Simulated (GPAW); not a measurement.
**MnAu in GPAW: the effect of functional**

The system is MnAu.

```
Au Mn
1.0
     3.18872    0.00000    0.00000
     0.00000    3.18872    0.00000
     0.00000    0.00000    3.30986
Au Mn
1 1
Direct
  0.00000 0.00000 0.00000
  0.50000 0.50000 0.50000
```

The cell comes from a database or a generator and needn't be the stable form of this composition.

| Property | Result |
| --- | --- |
| Program | GPAW 26.7.0 |
| Cutoff | 510 eV |
| Basis | pw |
| k mesh | 8 × 8 × 8 |
| Occupations | fermi-dirac, width 0.05 eV |
| Spin | collinear spin, ferromagnetic start |
| Starting moments | [0.0, 4.0] μB |
| Task of each run | hyperfine couplings |

The series moves functional from these settings.

| functional | pressure (GPa) | hyperfine largest (T) | magnetization (muB) |
| --- | --- | --- | --- |
| LDA | -12.53 | -47.34 | 3.995 |
| PBEsol | -7.238 | -53.24 | 4.083 |
| PBE | -1.212 | -49.24 | 4.08 |
| RPBE | 2.928 | -56.92 | 4.122 |
| AM05 | -7.251 | -62.44 | 4.098 |
| WC | -6.595 | -43.86 | 4.075 |
| revPBE | ? | ? | ? |
| BLYP | 5.245 | -44.04 | 3.991 |

What does the run at revPBE give?

Pressure (GPa) 1.857; hyperfine largest (T) -54.95; magnetization (muB) 4.113.

Caveat: the dipolar part lacks the spin inside other atoms' spheres.

Cost: the GPAW run behind this (2 atoms in its input) took 9 min of wall time on one thread of Arm Neoverse V2. The host was shared with other jobs.
